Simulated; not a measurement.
## LuSb: frozen-core PAW against all-electron methods

```
CELL_PARAMETERS angstrom
0.00000 3.03933 3.03933
3.03933 0.00000 3.03933
3.03933 3.03933 0.00000
ATOMIC_POSITIONS crystal
Lu 0.00000 0.00000 0.00000
Sb 0.50000 0.50000 0.50000
```

Atom numbers follow the list: Lu1, Sb2.

Conventional cell: a = 6.079 Å, b = 6.079 Å, c = 6.079 Å, α = 90.00°, β = 90.00°, γ = 90.00°. Lu (atom 1) has 6 Sb at 3.04 Å as nearest neighbours. Sb (atom 2) has 6 Lu at 3.04 Å as nearest neighbours.

The cell is the one relaxed in the Materials Project (mp-516), not relaxed further here; entries there can be hypothetical.

Spin–orbit coupling is left out, though it moves levels of the heavy atoms by tenths of an eV or more.

Levels of theory: DFT, LDA, PAW with the program's default frozen-core files, scalar-relativistic; DFT, LDA, all-electron LAPW, scalar-relativistic.

For PAW: a Γ-centred 12×12×12 k mesh, Fermi–Dirac smearing of 0.03 eV, cutoff 420 eV, no spin polarisation; the PAW files were made with PBE, and the program remakes their frozen cores for this functional. LAPW targets a basis error of 1 meV/atom. The runs share mesh, smearing and spin set-up. Plane-wave (PAW) pressures include the program's estimate of the Pulay term.

Stress and pressure are positive in compression.

Levels count from the Fermi level.

| quantity | PAW | LAPW |
| --- | --- | --- |
| pressure (GPa) | -4.69 | -4.68 |
| highest filled level at Γ (eV) | -5.348 | -5.352 |
| lowest empty level at Γ (eV) | 0.864 | 0.863 |
| highest filled level at W (eV) | -2.660 | -2.660 |
| lowest empty level at W (eV) | 2.275 | 2.276 |
| highest filled level at X (eV) | -0.452 | -0.452 |
| lowest empty level at X (eV) | 1.556 | 1.556 |

PAW's pressure differs from the LAPW value by -0.02 GPa.

Time and hardware: of two timed runs behind this (inputs of 2 atoms), the shorter took 11 s of wall time and the longer 31 s, on one thread (processor not recorded). Launch command: `dft run input.yaml --threads 1 --pin off --max-ram 2048MiB --backend cpu --events-out ev --progress --plain --runs-dir out`. The program was a development build.
